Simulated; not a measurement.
**Which metal conducts best in a thin wire?**

Plane-wave DFT, PBE, scalar-relativistic PAW potentials, cutoff 420 eV, no spin-orbit coupling; no spin polarisation. Relaxed crystals; Boltzmann transport at 300 K with one relaxation time τ for all states, on bands interpolated from the mesh shown (Fermi–Dirac smearing 0.15 eV in the self-consistent run).

| metal | k mesh | σ/τ xx, yy, zz (10²⁰ Ω⁻¹ m⁻¹ s⁻¹) | N(E_F) (states eV⁻¹ nm⁻³, both spins) |
| --- | --- | --- | --- |
| TiAl (P4/mmm) | 14×14×10 | 5.06, 5.06, 4.10 | 54.6 |
| Ta (Im-3m) | 20×20×20 | 15.45, 15.45, 15.45 | 71.6 |
| Ti (P6/mmm) | 12×12×14 | 1.68, 1.68, 1.81 | 46.7 |
| Rh (Fm-3m) | 20×20×20 | 19.71, 19.71, 19.71 | 95.1 |
| Ti₃AlC₂ (P6_3/mmc) | 12×12×2 | 2.93, 2.93, 0.53 | 24.9 |
| Mo (Im-3m) | 20×20×20 | 14.85, 14.85, 14.85 | 37.8 |

Q: Get the Fermi velocity and ρλ of each, along its best-conducting axis, without knowing τ.

A: The trace of σ/τ is e²N(E_F)⟨v²⟩, which gives the root mean square velocity. With ρ = 1/((σ/τ)τ) and λ = vτ the time drops out: ρλ = v/(σ/τ).
| metal | v (10⁵ m/s) | ρλ (10⁻¹⁶ Ω m²) |
| --- | --- | --- |
| Rh (Fm-3m) | 6.23 | 3.2 |
| Ta (Im-3m) | 6.35 | 4.1 |
| Mo (Im-3m) | 8.58 | 5.8 |
| TiAl (P4/mmm) | 4.03 | 8.0 |
| Ti₃AlC₂ (P6_3/mmc) | 4.01 | 13.7 |
| Ti (P6/mmm) | 2.63 | 14.6 |

ρλ measures the inverse of the Fermi surface's area in k space (1/(ρλ) = e²S_F/(12π³ħ) for an isotropic metal), not the velocity: slow d electrons on a large surface can match fast s electrons. Copper's value in the literature is about 6.7×10⁻¹⁶ Ω m².

Q: How much resistivity do surfaces and grain boundaries add in a square wire 10 nm wide, with diffuse surfaces, grains as wide as the wire and a reflection coefficient of 0.3?

A: In the common approximations to Fuchs–Sondheimer and Mayadas–Shatzkes, Δρ = ρλ [3(1 − p)/(4d) + 3R/(2D(1 − R))], with specularity p = 0, R = 0.3, and width d and grain size D both 10 nm, so Δρ = ρλ × 1.39×10⁸ m⁻¹: Rh (Fm-3m) 4.4 μΩ cm, Ta (Im-3m) 5.7 μΩ cm, Mo (Im-3m) 8.0 μΩ cm, TiAl (P4/mmm) 11.1 μΩ cm, Ti₃AlC₂ (P6_3/mmc) 19.0 μΩ cm, Ti (P6/mmm) 20.3 μΩ cm. The rise is smallest in Rh (Fm-3m). The wire's resistivity is this plus the bulk value, which needs phonon and disorder scattering and wasn't computed, so a small ρλ is needed but not enough: a wire metal must also be stable, stay ordered and resist electromigration and oxidation. One τ for all states gives, as a rule, a lower ρλ than one λ would, by some tens of per cent where velocities vary over the Fermi surface, which flatters d metals against copper, and the values hang on the mesh; the best axis of an anisotropic metal needs oriented grains, and the mean velocity understates λ along it.

Spin-orbit coupling, left out, matters for the members with heavy elements.

Cost: about 110 core-minutes for the runs cited, on AMD EPYC 7R43 (Zen 3), Intel Xeon 6975P-C (Granite Rapids), Intel Xeon Processor @ 2.50GHz (Skylake/Cascade Lake) and other processors (shared hosts).